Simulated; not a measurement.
HgS:

```
Hg S
1.0
     0.00000    2.79076    2.79076
     2.79076    0.00000    2.79076
     2.79076    2.79076    0.00000
Hg S
1 1
Cartesian
  0.0000 0.0000 0.0000
  2.7908 2.7908 2.7908
```

Measurements of this composition are mostly on another form, of space group No. 152.

```yaml
Program: an electronic-structure code
Task: relaxation of cell and atoms
Functional: revPBE
Dispersion: D4
Potentials_or_basis: built-in PAW
Cutoff: "420 eV (not typed: the program's choice for these potentials)"
k_mesh: 8 × 8 × 8
Occupations: fermi-dirac, width 0.05 eV
Spin: no spin polarisation
```

At the start: volume 21.74 Å³/atom.

Q: How do energy, volume and symmetry change on relaxing?

A: It ends after 5 steps and the volume is 20.51 Å³/atom (-5.6 %); space group Fm-3m (No. 225, to 0.05 Å).

The path:
```
step  energy change (eV)  largest force (eV/Å)  volume (Å³)
   1              0.0000                0.0000        43.47
   2             -0.0180                0.0000        39.52
   3             -0.0314                0.0000        41.20
   4             -0.0317                0.0000        41.03
   5             -0.0311                0.0000        41.03
```

Final structure:
```
Hg S
1.0
     0.00000    2.73745    2.73745
     2.73745    0.00000    2.73745
     2.73745    2.73745    0.00000
Hg S
1 1
Direct
  0.00000 0.00000 0.00000
  0.50000 0.50000 0.50000
```

Caveat: the plane-wave basis is chosen anew once the cell has moved, so the energies of steps on either side of that aren't comparable; the PAW data sets come from PBE, with cores solved anew for the run's functional, which leaves a small shift of forces and pressure.

The revPBE+D4 cell relaxation behind this (2 atoms in its input) took 5.4 s of wall time on 2 threads of Arm Neoverse N1, with a peak memory of 0.3 GiB. Command: `dft run input.yaml --threads 2 --pin off --max-ram 5632MiB --backend cpu --events-out ev --progress --plain --runs-dir out`. The host was shared, so the time is rough. The program was a development build.
